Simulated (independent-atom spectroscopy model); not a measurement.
## Nb₃Al: electron backscattering and penetration

Material: Nb₃Al, density 7.19 g/cm³ (from a DFT-relaxed cell). Monte Carlo simulation with 6000 electron tracks, free-atom Dirac elastic cross sections and the Joy-Luo stopping power; no straggling, secondaries or channelling.

Input settings:

```yaml
task: "sem"
elements: ["Nb", "Al"]
counts: [3, 1]
density: 7.19   # g/cm^3
beam_energy: [5, 10, 15]   # keV
tilt: 0   # deg
```

Beam tilt 0° from the normal.

```csv
beam (keV),backscatter coefficient,mean exit energy / beam energy,depth holding 99 % of tracks (nm),median deposition depth (nm),radius holding 90 % of exits (nm)
5,0.35,0.71,140,43,73
10,0.36,0.71,410,130,230
15,0.35,0.71,790,240,440
```

Run: 1.1 s of CPU time on 1 thread of Intel(R) Xeon(R) Processor @ 2.60GHz (shared host), peak memory 0.87 GiB.
